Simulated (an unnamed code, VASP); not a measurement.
## WSe2 in two plane-wave programs

One calculation is typed for both programs; each brings its own data sets. How far apart do they land? Of the first pair: The structure shown is the start of the unnamed-code relaxation below; VASP solves that cell, so the two are compared at the walk's first step.

Main program and level: unnamed code; plane waves, with VASP 6.6.1 beside it; RPBE with D3(BJ).

## 1. Starting point

The cell holds 9 atoms: 6 Se and 3 W. Its edges and angles: a = 3.290 Å, b = 3.290 Å, c = 32.316 Å, α = 90.0°, β = 90.0°, γ = 120.0°. It derives from WSe2. Vacuum lies along c.

## 2. The unnamed code: relaxation, RPBE with D3(BJ)

The unnamed code runs on its default PAW (the set named soft_2) files.

The two programs are compared at the cell with which this relaxation starts, whose forces are those of its first step.

File input.yaml:

```yaml
crystal:
  lattice:
    - [3.29, 0.0, 0.0]
    - [-1.645, 2.849223578, 0.0]
    - [0.0, 0.0, 32.31626]
  atoms:
    - { symbol: Se, position: [0.666666667, 0.333333333, 0.752446601] }
    - { symbol: W, position: [0.333333333, 0.666666667, 0.700672974] }
    - { symbol: Se, position: [0.666666667, 0.333333333, 0.648899347] }
    - { symbol: Se, position: [0.333333333, 0.666666667, 0.551773627] }
    - { symbol: W, position: [0.666666667, 0.333333333, 0.5] }
    - { symbol: Se, position: [0.333333333, 0.666666667, 0.448226373] }
    - { symbol: Se, position: [0.666666667, 0.333333333, 0.351100653] }
    - { symbol: W, position: [0.333333333, 0.666666667, 0.299327026] }
    - { symbol: Se, position: [0.666666667, 0.333333333, 0.247553399] }
kpoints:
  mp_grid: { grid: [12, 12, 1] }
scf:
  occupations: { method: fermi_dirac, width: 0.02 }
  n_extra_bands: 8
hamiltonian:
  xc: rpbe
  pseudopotentials: { kind: paw }
  dispersion: d3bj
output:
  forces: true
  write_potential: true
  volumetric_format: []
relax:
  f_tol: 0.01
  max_steps: 40
  cell: { fix: [c, alpha, beta] }
```

Started as:

```bash
dft run input.yaml --threads 4 --pin off --max-ram 8192MiB --backend cpu --events-out ev --progress --plain --runs-dir out
```

Numbers of over 12 decimals in the logs are rounded to 6 here.

What it wrote:

```text
scf.n_extra_bands = 8 over 69 filled bands (N_el = 138.0): the run solves 77 bands
Engine: dft, x86_64-unknown-linux-gnu
Pseudopotentials: kind: paw
Pseudopotential: Se, paw, valence charge 16, recommended cutoff 420 eV (normal), Se.paw
Pseudopotential: W, paw, valence charge 14, recommended cutoff 420 eV (normal), W.paw
Functional definition: RPBE
  parameter kappa = 0.804
  parameter beta = 0.066725
  exchange = rpbe_x(kappa = kappa, mu = beta*pi^2/3)
  correlation = pbe_c(beta = beta)
Crystal: 9 atoms, lattice volume = 302.931 Å³
Basis set: ecut = 420 eV, 6025 PW (Γ), exchange–correlation on 48×48×450 points (8 copies of the dense FFT grid, shifted against one another)
Bands: 77, of which v1, the nominal top of the filled ones, is band 69 counted from 1 (68 counted from 0)
Symmetry: 12 space group operations
Space group: P-6m2 (ITA 187), of the structure as read, at distance tolerance 6.7e-5 Å
k-points: 19 of 144 (time reversal used)
Non-local potential: Se, projectors of the file, l = 0: 2, l = 1: 2, l = 2: 3, l = 3: 1
Non-local potential: W, projectors of the file, l = 0: 3, l = 1: 2, l = 2: 2, l = 3: 1
PAW form: soft (Blöchl's): semilocal exchange-correlation on the pseudo side does not see the compensation charge
PAW frozen core: Se, regenerated for the run's functional, and the local potential with it (the file was generated under x = pbe(κ = 0.804, μ = 0.219515), c = pbe(β = 0.066725))
PAW frozen core: W, regenerated for the run's functional, and the local potential with it (the file was generated under x = pbe(κ = 0.804, μ = 0.219515), c = pbe(β = 0.066725))
PAW one-centre angular grid: Se, 590 points (default); XC on 64 Gauss nodes
PAW one-centre angular grid: W, 590 points (default); XC on 64 Gauss nodes
Initial density: superposition of atomic densities (neutral atoms: chi_scale 0, normalization atom), corrected by the library's trained network
Initial wavefunctions: pseudopotential atomic-orbital guess
Functional: x = rpbe, c = pbe(β = 0.066725)
SCF iter   1: F=—  HF=-64069.100219 eV  |F-HF|=—  |Δ(HF+E_count)|=         —  Δρ=3.80e-3  dr2=7.94e-2  ethr=1.77e-3  ⟨swp⟩=7.7  Hψ=5570  notcnv=0
preconditioner: auto → Resta (q_TF=auto, 2.393 Å⁻¹)  ε∞=5.0  [insulator: Δε(μ)=1.170 eV  Ē_g=7.877 eV  σ=0.020 eV  W_gap=1.00  n_scr=78 (ndim 8)  ℏωp=15.7 eV  f_vac=0.407  D(μ)=0.00/eV (n_scr^D=0)  ε∞_Penn≈5.0  vacuum switching on, ρ_ref=4.5e-3 e/Å³]
SCF iter   2: F=—  HF=-64069.107417 eV  |F-HF|=—  |Δ(HF+E_count)|=   7.20e-3  Δρ=2.22e-3  dr2=1.38e-2  ethr=5.76e-5  ⟨swp⟩=2.9  Hψ=2419  notcnv=0  defer=33
SCF iter   3: F=—  HF=-64069.111455 eV  |F-HF|=—  |Δ(HF+E_count)|=   4.04e-3  Δρ=1.34e-3  dr2=2.73e-3  ethr=1.00e-5  ⟨swp⟩=2.3  Hψ=1934  notcnv=0  defer=33
SCF iter   4: F=—  HF=-64069.114322 eV  |F-HF|=—  |Δ(HF+E_count)|=   2.87e-3  Δρ=5.34e-4  dr2=4.18e-4  ethr=1.98e-6  ⟨swp⟩=2.6  Hψ=2514  notcnv=0  defer=33
SCF iter   5: F=—  HF=-64069.114885 eV  |F-HF|=—  |Δ(HF+E_count)|=   5.63e-4  Δρ=1.27e-4  dr2=4.79e-5  ethr=3.03e-7  ⟨swp⟩=2.2  Hψ=2640  notcnv=0  defer=33
SCF iter   6: F=—  HF=-64069.114699 eV  |F-HF|=—  |Δ(HF+E_count)|=   1.85e-4  Δρ=4.78e-5  dr2=2.43e-5  ethr=3.47e-8  ⟨swp⟩=3.6  Hψ=3208  notcnv=0  defer=33
SCF iter   7: F=—  HF=-64069.114699 eV  |F-HF|=—  |Δ(HF+E_count)|=   2.68e-7  Δρ=1.53e-5  dr2=1.19e-6  ethr=1.76e-8  ⟨swp⟩=2.0  Hψ=1847  notcnv=0  defer=33
SCF iter   8: F=-64069.114700 eV  HF=-64069.114700 eV  |F-HF|=1.10e-7  |Δ(HF+E_count)|=   7.24e-7  Δρ=3.88e-6  dr2=6.57e-8  ethr=7.25e-11  ⟨swp⟩=9.9  Hψ=11688  notcnv=0
SCF 1 converged in 8 iterations: F = -64069.114700 eV  dr2 = 6.57e-8
  greatest PAW one-centre occupation: 1.000 electrons in one spin orbital (limit 2), on the Se atom at site 3 (counted from 0), in its partial waves of l = 2
relax step   1: F+E_penalty+E_count = -64069.11469975 eV  Δ(F+E_penalty+E_count) = +0.000e0 eV  max|allowed force component| = 6.526e-1 eV/Å  Δτ_max = 0.0000 Å  P = -8.835 GPa  Ω = 302.931 Å³  fix = [c, alpha, beta]  reactions: c -5.114 GPa  (8 SCF iters, dr2 threshold 1.00e-7 eV, accepted)
[...]
relax step   8: F+E_penalty+E_count = -64071.02528832 eV  Δ(F+E_penalty+E_count) = -3.750e-5 eV  max|allowed force component| = 9.977e-4 eV/Å  Δτ_max = 0.0035 Å  P = -0.006 GPa  Ω = 263.942 Å³  energy of the carried Pulay correction = +4.598e-3 eV  fix = [c, alpha, beta]  reactions: c -0.013 GPa  (10 SCF iters, accepted)
[...]
relax step   9: F+E_penalty+E_count = -64071.02097784 eV  Δ(F+E_penalty+E_count) = +4.310e-3 eV  max|allowed force component| = 7.640e-4 eV/Å  Δτ_max = 0.0000 Å  P = -0.008 GPa  Ω = 263.942 Å³  fix = [c, alpha, beta]  reactions: c -0.010 GPa  stress off target by 7.24e-3 GPa on what of the cell is left free  SCF on the basis re-selected at this cell (its energy is not comparable with the rows above)  (9 SCF iters)
basis re-selected at this cell: Δ(F+E_penalty+E_count) = +4.310e-3 eV, ΔP = -0.002 GPa vs the last step (what re-selecting the basis moved, of the pressure what is left beyond the Pulay correction that the steps carried, after the strain that the cell walked since its last selection, with what the two solves' SCF thresholds leave and, on support functions, any second-order correction that the steps lacked; it is no m [...]
SCF converged after 9 iterations
Free energy (F): -64071.020978 eV
Harris-Foulkes:  -64071.020978 eV  (|F-HF|=9.46e-11)
Internal energy: -64071.020978 eV  (E = F + TS)
E sigma→0 (E₀):  -64071.020978 eV
Entropy (-TS):   -0.000000 eV (-0.000 meV/atom)
Fermi energy:    8.090024 eV
--- Per-component energies (eV) ---
  E_band       = -3276.241417
  E_kinetic    = 2102.339583
  E_local      = -255653.416531  (includes V_loc(G=0)·N_el)
  E_nonlocal   = -3582.009762
  E_hartree    = 127116.084102
  E_xc         = -1445.014382
  E_vxc        = -1328.109708  (∫ρ·V_xc dr)
  E_paw        = -37226.033157  (= ΣΔE_a)
  E_vpaw       = 952.791985  (= ΣTr[D̂ρ^β])
  E_aug_tail   = -0.003591  (compensation charges beyond the density's cutoff)
  E_ewald      = 104645.023780
  E_disp       = -26.290702  (pairwise vdW)
  E_core_change = -1.700317  (= ΣΔE_core)
  E_smearing   = -0.000000  (= −TS)
  E_closure    = -0.000000  (closes the sum)
  Σ components = -64071.020978   (vs F -64071.020978, Δ=0.00e0)
--- Forces (eV/Å), atoms counted from 1 ---
  atom   1  Se    -0.00000000     0.00000000    -0.00021754
  atom   2  W      0.00000000    -0.00000000     0.00039502
  atom   3  Se     0.00000000     0.00000000     0.00076401
  atom   4  Se    -0.00000000     0.00000000    -0.00013173
  atom   5  W      0.00000000     0.00000000     0.00000000
  atom   6  Se     0.00000000     0.00000000     0.00013173
  atom   7  Se    -0.00000000     0.00000000    -0.00076401
  atom   8  W      0.00000000    -0.00000000    -0.00039502
  atom   9  Se    -0.00000000    -0.00000000     0.00021754
  max |Σ_I F_I| component: 9.25e-18 eV/Å
--- Stress (GPa, compression-positive) ---
       -0.007241       0.000000       0.000000
        0.000000      -0.007241       0.000000
        0.000000       0.000000      -0.009829
  P = ⅓ Tr σ = -0.0081 GPa (-0.081 kbar)
--- Band table (eV; the first three rows and the last of 19) ---
  k-point 0: bands = [... 65 lower, 6.7886, 6.7886, 7.7282, 7.8806, 10.6198, 10.6198, 10.7473, 10.7473, ... 4 higher]
  k-point 1: bands = [... 65 lower, 6.5628, 6.6266, 7.5762, 7.5982, 10.4033, 10.4284, 10.5367, 10.6403, ... 4 higher]
  k-point 2: bands = [... 65 lower, 6.0959, 6.1159, 6.7927, 6.8819, 9.5664, 9.7342, 10.0278, 10.0588, ... 4 higher]
  k-point 18: bands = [... 65 lower, 5.0076, 6.9066, 7.1591, 7.5065, 8.8188, 9.7152, 9.9247, 9.9253, ... 4 higher]
--- Relaxed structure (8 steps of the walk, 7 accepted, 1 SCFs on fresh bases) ---
  F+E_penalty+E_count = -64071.02097784 eV   max|allowed force component| = 7.640e-4 eV/Å   (the final SCF, on the basis selected at the relaxed cell)
  cell:  # Å, volume = 263.9415 Å³
    - [3.070987, -2.431531673563981e-17, 0.0]
    - [-1.535494, 2.659553, 0.0]
    - [0.0, 0.0, 32.31626]
  atoms:
    - { symbol: Se, position: [0.666667, 0.333333, 0.735176] }
    - { symbol: W, position: [0.333333, 0.666667, 0.681869] }
    - { symbol: Se, position: [0.666667, 0.333333, 0.628430] }
    - { symbol: Se, position: [0.333333, 0.666667, 0.553324] }
    - { symbol: W, position: [0.666667, 0.333333, 0.500000] }
    - { symbol: Se, position: [0.333333, 0.666667, 0.446676] }
    - { symbol: Se, position: [0.666667, 0.333333, 0.371570] }
    - { symbol: W, position: [0.333333, 0.666667, 0.318131] }
    - { symbol: Se, position: [0.666667, 0.333333, 0.264824] }
```

Elapsed: 58 s, on 4 threads of Intel Xeon Platinum 8559C (Emerald Rapids), shared host; peak memory 1 GiB.

Reading the cycles: dr2 is the Hartree energy of the density residual (eV), the measure of convergence; HF is the Harris–Foulkes estimate of the energy, which meets the free energy F at convergence.

## 3. VASP: single point, RPBE with D3(BJ), start cell, pair 1

The same cell, functional, mesh and smearing now go to VASP, with its own data sets.

Lines of VASP's logs that name or quote its potential files are left out.

File INCAR:

```
SYSTEM = WSe2
PREC = Accurate
ENCUT = 520
EDIFF = 1E-06
NELM = 120
ISMEAR = -1
SIGMA = 0.02
LREAL = .FALSE.
ALGO = Normal
GGA = RP
IVDW = 12
NBANDS = 36
LASPH = .TRUE.
LORBIT = 11
LWAVE = .FALSE.
LCHARG = .FALSE.
ISIF = 2
GGA_COMPAT = .FALSE.
EFERMI = MIDGAP
KPAR = 2
```

File POSCAR:

```
WSe2
1.0
    3.2900000000      0.0000000000      0.0000000000
   -1.6450000000      2.8492240000      0.0000000000
    0.0000000000      0.0000000000     32.3162600000
Se W
6 3
Direct
    0.6666665496      0.3333330994      0.7524466012
    0.6666665496      0.3333330994      0.6488993466
    0.3333332163      0.6666664327      0.5517736273
    0.3333332163      0.6666664327      0.4482263727
    0.6666665496      0.3333330994      0.3511006534
    0.6666665496      0.3333330994      0.2475533988
    0.3333332163      0.6666664327      0.7006729739
    0.6666665496      0.3333330994      0.5000000000
    0.3333332163      0.6666664327      0.2993270261
```

File KPOINTS:

```
Automatic mesh
0
Gamma
12 12 1
0 0 0
```

PAW data sets: Se and W (PBE family, release 64).

Started as:

```bash
mpirun -np 2 vasp_std
```

What it wrote:

```text
[banner, memory and clock lines left out]
running    2 mpi-ranks, on    1 nodes
 distrk:  each k-point on    1 cores,    2 groups
 distr:  one band on    1 cores,    1 groups

 POSCAR found type information on POSCAR SeW
 POSCAR found :  2 types and       9 ions
|                                                                             |
|               ----> ADVICE to this user running VASP <----                  |
|                                                                             |
|     You enforced a specific xc type in the INCAR file but a different       |
|     [... a line on the potential file left out ...]
|     I HOPE YOU KNOW WHAT YOU ARE DOING!                                     |
|                                                                             |

 LDA part: xc-table for (Slater+PW92), standard interpolation
 POSCAR, INCAR and KPOINTS ok, starting setup
 FFT: planning ... GRIDC
 FFT: planning ... GRID_SOFT
 FFT: planning ... GRID
 WAVECAR not read
 entering main loop
       N       E                     dE             d eps       ncg     rms          rms(c)
DAV:   1     0.360406328344E+03    0.36041E+03   -0.21344E+04  1368   0.123E+03
DAV:   2    -0.241797994469E+02   -0.38459E+03   -0.36830E+03  1924   0.248E+02
DAV:   3    -0.625600365861E+02   -0.38380E+02   -0.37872E+02  1660   0.818E+01
DAV:   4    -0.638909709482E+02   -0.13309E+01   -0.13160E+01  1876   0.157E+01
DAV:   5    -0.639388992611E+02   -0.47928E-01   -0.47778E-01  1968   0.267E+00    0.368E+01
DAV:   6    -0.616637792290E+02    0.22751E+01   -0.11624E+01  1960   0.134E+01    0.145E+01
DAV:   7    -0.613176152923E+02    0.34616E+00   -0.63427E+00  1888   0.107E+01    0.917E+00
DAV:   8    -0.610447926194E+02    0.27282E+00   -0.85926E-01  1924   0.464E+00    0.102E+00
DAV:   9    -0.610409156034E+02    0.38770E-02   -0.11865E-01  1936   0.144E+00    0.458E-01
DAV:  10    -0.610386176203E+02    0.22980E-02   -0.15557E-02  1940   0.589E-01    0.347E-01
DAV:  11    -0.610378361479E+02    0.78147E-03   -0.20697E-03  1700   0.202E-01    0.160E-01
DAV:  12    -0.610374061312E+02    0.43002E-03   -0.57513E-04  1820   0.107E-01    0.859E-02
DAV:  13    -0.610371234155E+02    0.28272E-03   -0.40968E-04  1800   0.815E-02    0.175E-02
DAV:  14    -0.610371110141E+02    0.12401E-04   -0.45640E-05  1648   0.345E-02    0.199E-02
DAV:  15    -0.610372230593E+02   -0.11205E-03   -0.79173E-05  1572   0.342E-02    0.154E-02
DAV:  16    -0.610372731198E+02   -0.50060E-04   -0.13321E-05  1772   0.117E-02    0.985E-03
DAV:  17    -0.610373106200E+02   -0.37500E-04   -0.15500E-05  1564   0.905E-03    0.352E-03
DAV:  18    -0.610373323163E+02   -0.21696E-04   -0.47464E-06  1536   0.656E-03    0.285E-03
DAV:  19    -0.610373434605E+02   -0.11144E-04   -0.56290E-07  1152   0.318E-03    0.329E-03
DAV:  20    -0.610373576565E+02   -0.14196E-04   -0.60575E-07  1144   0.220E-03    0.131E-03
DAV:  21    -0.610373629849E+02   -0.53284E-05   -0.28071E-07  1104   0.135E-03    0.124E-03
DAV:  22    -0.610373676580E+02   -0.46731E-05   -0.80203E-08   964   0.721E-04    0.485E-04
DAV:  23    -0.610373758169E+02   -0.81589E-05   -0.54229E-07  1120   0.146E-03    0.500E-04
DAV:  24    -0.610373762381E+02   -0.42125E-06   -0.30516E-08   872   0.701E-04
   1 F= -.82172875E+02 E0= -.82172875E+02  d E =-.439869E-14
```

Hardware: 2 MPI ranks of AMD EPYC 9R45 (Zen 5), shared host.

From OUTCAR (step 3):

```text
ion  position               nearest neighbor table
   1  0.667  0.333  0.752-   7 2.53   7 2.53   7 2.53
   2  0.667  0.333  0.649-   7 2.53   7 2.53   7 2.53
   3  0.333  0.667  0.552-   8 2.53   8 2.53   8 2.53
   4  0.333  0.667  0.448-   8 2.53   8 2.53   8 2.53
   5  0.667  0.333  0.351-   9 2.53   9 2.53   9 2.53
   6  0.667  0.333  0.248-   9 2.53   9 2.53   9 2.53
   7  0.333  0.667  0.701-   1 2.53   2 2.53   1 2.53   2 2.53   1 2.53   2 2.53
   8  0.667  0.333  0.500-   3 2.53   4 2.53   3 2.53   4 2.53   3 2.53   4 2.53
   9  0.333  0.667  0.299-   5 2.53   6 2.53   5 2.53   6 2.53   5 2.53   6 2.53

  LATTYP: Found a hexagonal cell.
 ALAT       =     3.2900000000
 C/A-ratio  =     9.8225714286

 Subroutine GETGRP returns: Found 12 space group operations
 (whereof 12 operations were pure point group operations)

The static configuration has the point symmetry D_3h.

 Found     19 irreducible k-points:

   k-points           NKPTS =     19   k-points in BZ     NKDIM =     19   number of bands    NBANDS=     36

   dimension x,y,z NGX =    24 NGY =   24 NGZ =  240
   dimension x,y,z NGXF=    48 NGYF=   48 NGZF=  480

   ENCUT  =  520.0 eV  38.22 Ry    6.18 a.u.   6.12  6.12 60.09*2*pi/ulx,y,z

   NELECT =      54.0000    total number of electrons

 k-points in reciprocal lattice and weights: Automatic mesh
   0.00000000  0.00000000  0.00000000       0.007
   0.08333333  0.00000000  0.00000000       0.042
   0.16666667 -0.00000000  0.00000000       0.042
   0.25000000  0.00000000  0.00000000       0.042
   0.33333333  0.00000000  0.00000000       0.042
   0.41666667  0.00000000  0.00000000       0.042
   0.50000000  0.00000000  0.00000000       0.021
   0.08333333  0.08333333  0.00000000       0.042
   0.16666667  0.08333333  0.00000000       0.083
[...]
0.33333333  0.25000000  0.00000000       0.083
   0.33333333  0.33333333  0.00000000       0.014

 average (electrostatic) potential at core
       1 -57.2985       2 -57.3149       3 -57.3213       4 -57.3213       5 -57.3149
       6 -57.2985       7 -44.7667       8 -44.7693       9 -44.7667

 E-fermi :   1.8998

 k-point     1 :       0.0000    0.0000    0.0000
  band No.  band energies     occupation
    ...
     23      -0.1155      2.00000
     24      -0.1155      2.00000
     25       0.4775      2.00000
     26       1.0225      2.00000
     27       1.2945      2.00000
     28       4.0341      0.00000
     29       4.0342      0.00000
     30       4.0554      0.00000
     31       4.0554      0.00000
     32       4.0837      0.00000
    ...

 k-point     2 :       0.0833    0.0000    0.0000
  band No.  band energies     occupation
    ...
     23      -0.1251      2.00000
     24       0.1118      2.00000
     25       0.4846      2.00000
     26       0.9525      2.00000
     27       1.1493      2.00000
     28       3.8139      0.00000
     29       3.8303      0.00000
     30       3.8431      0.00000
     31       3.8447      0.00000
     32       3.9074      0.00000
    ...

 k-point     3 :       0.1667   -0.0000    0.0000
  band No.  band energies     occupation
    ...
     23      -0.2742      2.00000
     24       0.0511      2.00000
     25       0.4007      2.00000
     26       0.6255      2.00000
     27       0.6978      2.00000
     28       3.1205      0.00000
     29       3.2856      0.00000
     30       3.4960      0.00000
     31       3.6146      0.00000
     32       3.6889      0.00000
    ...

 Edisp (eV)  -21.13550

  Total     -20.79863   -20.79864   -10.24749     0.00000     0.00000     0.00000
  in kB    -110.00231  -110.00234   -54.19817     0.00000     0.00000     0.00000
  external pressure =      -91.40 kB  Pullay stress =        0.00 kB

  energy-cutoff  :      520.00
  volume of cell :      302.93
      direct lattice vectors                 reciprocal lattice vectors
     3.290000000  0.000000000  0.000000000     0.303951368  0.175486378  0.000000000
    -1.645000000  2.849224000  0.000000000     0.000000000  0.350972756  0.000000000
     0.000000000  0.000000000 32.316260000     0.000000000  0.000000000  0.030944175

 POSITION                                       TOTAL-FORCE (eV/Angst)
 -----------------------------------------------------------------------------------
      1.64500      0.94974     24.31626        -0.000000     -0.000000     -0.706528
      1.64500      0.94974     20.97000         0.000000      0.000000      0.355691
     -0.00000      1.89948     17.83126         0.000000      0.000000     -0.374161
     -0.00000      1.89948     14.48500        -0.000000      0.000000      0.374161
      1.64500      0.94974     11.34626         0.000000      0.000000     -0.355691
      1.64500      0.94974      8.00000        -0.000000     -0.000000      0.706528
     -0.00000      1.89948     22.64313         0.000000     -0.000000     -0.064632
      1.64500      0.94974     16.15813         0.000000     -0.000000      0.000000
     -0.00000      1.89948      9.67313         0.000000     -0.000000      0.064632
 -----------------------------------------------------------------------------------
    total drift:                                0.000001      0.001466      0.000000

  FREE ENERGIE OF THE ION-ELECTRON SYSTEM (eV)
  ---------------------------------------------------
  free  energy   TOTEN  =       -82.1728749193 eV

  energy  without entropy=      -82.1728749193  energy(sigma->0) =      -82.17287492

 total charge
# of ion       s       p       d       tot
------------------------------------------
    1        1.473   2.360   0.069   3.902
    2        1.476   2.360   0.070   3.906
    3        1.476   2.359   0.070   3.905
    4        1.476   2.359   0.070   3.905
    5        1.476   2.360   0.070   3.906
    6        1.473   2.360   0.069   3.902
    7        0.542   0.628   4.160   5.330
    8        0.543   0.628   4.161   5.331
    9        0.542   0.628   4.160   5.330
--------------------------------------------------
tot         10.476  16.044  12.900  39.419

[... 3 further parts left out ...]
```

This run has no spin polarisation, so a moment on W, if there is one, isn't seen. The data set W keeps the semicore shell frozen, which is cheaper and a little less accurate.

[end of part 1 of 2]

[Lines on the potential files, build, host, timing and source positions are cut from VASP's logs without a mark.]

[Logs are printed without paths, hosts, clocks, repeated set-up lines and the standing remarks that a program may print on its own settings, such as how far it seeks lower states.]

[Hosts, paths, dates, database ids (printed as entryN), source tags and the programs' standing remarks are cut or masked in the printed files.]

[VASP runs that did not converge can be left out without a line of their own.]
